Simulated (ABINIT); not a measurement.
# ZrO2: band structure with LDA

ZrO2:

```
Zr O
1.0
    -2.00760    2.00760    5.34589
     2.00760   -2.00760    5.34589
     2.00760    2.00760   -5.34589
Zr O
2 4
Direct
  0.75000 0.25000 0.50000
  0.00000 0.00000 0.00000
  0.54839 0.04839 0.50000
  0.95161 0.45161 0.50000
  0.20161 0.20161 0.00000
  0.79839 0.79839 0.00000
```

Measurements of this composition are mostly on another form, of space group No. 14.

```yaml
Program: ABINIT 10.8.3 (patched build)
Task: band structure
Functional: LDA
Potentials_or_basis: JTH PAW LDA v2.0
Cutoff: 626 eV
k_mesh: 9 × 9 × 9
Occupations: fermi-dirac, width 0.05 eV
Spin: no spin polarisation
Fine-grid_cutoff: 1224.51 eV
```

* Pressure: -6.8 GPa
* Largest force: 0.160 eV/Å
* Band gap on the k mesh: 3.82 eV, indirect (least direct gap 4.04 eV)
* Band gap along the path: 3.82 eV, indirect (least direct gap 4.03 eV)
* Valence electrons inside the program's atomic spheres: Zr 8.97; O 4.57

Forces in eV/Å, atoms in the order of the input:
```
Zr   0.000  0.000  0.000
Zr   0.000  0.000  0.000
O    0.000  0.000  0.160
O    0.000  0.000 -0.160
O    0.000  0.000 -0.160
O    0.000  0.000  0.160
```

Stress tensor (GPa, compression positive):
```
-6.67  0.00  0.00
 0.00 -6.67  0.00
 0.00  0.00 -7.17
```

Levels at the corners of the path, in eV from the valence-band top:
| point | band 22 | band 23 | band 24 | band 25 | band 26 | band 27 |
| --- | --- | --- | --- | --- | --- | --- |
| Γ | -0.30 | -0.29 | -0.29 | 3.82 | 4.92 | 5.46 |
| X | -1.36 | -0.06 | -0.06 | 5.23 | 5.23 | 5.46 |
| Y | -1.23 | -0.07 | -0.07 | 5.20 | 5.20 | 5.47 |
| S | -0.67 | -0.58 | -0.26 | 5.19 | 5.28 | 5.78 |
| Γ | -0.30 | -0.29 | -0.29 | 3.82 | 4.92 | 5.46 |
| Z | -0.62 | 0.00 | 0.00 | 4.32 | 4.32 | 6.25 |
| S1 | -0.67 | -0.58 | -0.26 | 5.19 | 5.28 | 5.78 |
| N | -0.63 | -0.53 | -0.28 | 5.25 | 5.30 | 5.79 |
| P | -1.04 | -0.22 | -0.22 | 5.28 | 5.28 | 5.40 |
| Y1 | -1.23 | -0.07 | -0.07 | 5.20 | 5.20 | 5.47 |
| Z | -0.62 | 0.00 | 0.00 | 4.32 | 4.32 | 6.25 |

Wall time 27 min on 1 thread of Arm Neoverse V1, on a shared host, peak memory 0.75 GiB.

A hybrid or GW would open this gap; LDA tends to underestimate it.
